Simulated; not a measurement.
Pb: the effect of functional

Crystal: Pb.

```
CELL_PARAMETERS angstrom
3.09820 -1.78465 0.00000
3.09820 1.78465 0.00000
-2.15695 0.00000 6.21477
ATOMIC_POSITIONS crystal
Pb 0.90851 0.90851 0.72629
Pb 0.09149 0.09149 0.27371
```

This isn't the form of Pb at room conditions, which is fcc.

The cell isn't the ideal one: volume scaled by 1.06.

Alike in all runs:

| Quantity | Value |
| --- | --- |
| Program | unnamed code |
| Task | single point |
| Potentials or basis | all-electron LAPW, scalar-relativistic |
| Cutoff | 166 eV (chosen from the basis error) |
| Basis error allowed | 0.001 eV/atom |
| k mesh | 9 × 9 × 5 |
| Occupations | fermi-dirac, width 0.05 eV |
| Spin | no spin polarisation |

```tsv
functional	pressure (GPa)	largest force (eV/Å)
LDA	-4.9	0.26
PBEsol	?	?
r2SCAN	-2.4	0.25
```

What does the run with functional PBEsol give?

Pressure -3.6 GPa; largest force 0.23 eV/Å.

Timing: 3 timed runs behind this (inputs of 2 atoms) took 23 to 30 s of wall time each, on one thread of Intel Xeon Platinum 8488C (Sapphire Rapids). The hosts were shared with other jobs. The program was a development build.
